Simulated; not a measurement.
Bulk crystal (TiS$_{2}$) after relaxation:

```
Ti S
1.0
     3.35145    0.00000    0.00000
    -1.67573    2.90244    0.00000
     0.00000    0.00000    5.64301
Ti S
1 2
Direct
  0.00000 0.00000 0.00000
  0.33333 0.66667 0.25242
  0.66667 0.33333 0.74758
```

Miller indices refer to the conventional cell of P-3m1 (No. 164), a = 3.351 Å, b = 3.351 Å, c = 5.643 Å, α = 90.00°, β = 90.00°, γ = 120.00°.

The (100) slab of 12 planes, 10.6 Å thick with 15 Å of vacuum as cut; outer planes S (top) and Ti (bottom).

Computed with an electronic-structure code, DFT PBEsol, scalar-relativistic, plane waves, PAW. Cutoff 420 eV; k points 10×6×1 on the computed 12-atom cell (Γ-centred); Gaussian smearing, width 0.10 eV; no spin polarisation. The cell repeats along c with a dipole correction in the vacuum.

The slab's middle planes relax by over 3 % too, so it holds no bulk-like region.

With the atoms at the bulk's places:

```
Surface energy (mean of both faces)   : 2.65 J/m²
Work function                         : 6.71 eV (top), 3.22 eV (bottom)
Dipole of the slab along +c, per cell : -0.36 e·Å
```

(1) What changes when all atoms relax within this surface cell and its symmetry?

In some of the runs charge leaks into the vacuum, so their work functions can be off.

## Answers

(1) The energy falls by 0.421 J/m² a face, and the largest move is 0.51 Å.

* Surface energy (mean of both faces): 2.23 J/m²
* Work function: 6.51 eV (top), 3.31 eV (bottom)
* Dipole of the slab along +c, per cell: -0.33 e·Å

```tsv
plane (bottom to top)	atoms	spacing to next, bulk (Å)	relaxed (Å)	change (%)
1	Ti	0.967	0.404	-58.2
2	S	0.967	1.223	+26.4
3	S	0.967	1.131	+16.9
4	Ti	0.967	0.735	-24.0
5	S	0.967	0.988	+2.2
6	S	0.967	1.130	+16.8
7	Ti	0.967	0.850	-12.2
8	S	0.967	0.789	-18.5
9	S	0.967	1.207	+24.7
10	Ti	0.967	1.058	+9.4
11	S	0.967	0.410	-57.7
12	S
```

Wall times, where recorded: PBEsol cell relaxation (3 atoms), 12 s on 2 threads; PBEsol single point (2 runs, 3 to 12 atoms), 11 to 64 s each on one thread; PBEsol relaxation (12 atoms), 13 min on one thread. They ran on Intel Xeon 6975P-C (Granite Rapids) or Intel Xeon Platinum 8488C (Sapphire Rapids), where recorded. Each time covers all that its run computed. Some hosts were shared, so the times are rough. The program was a development build.
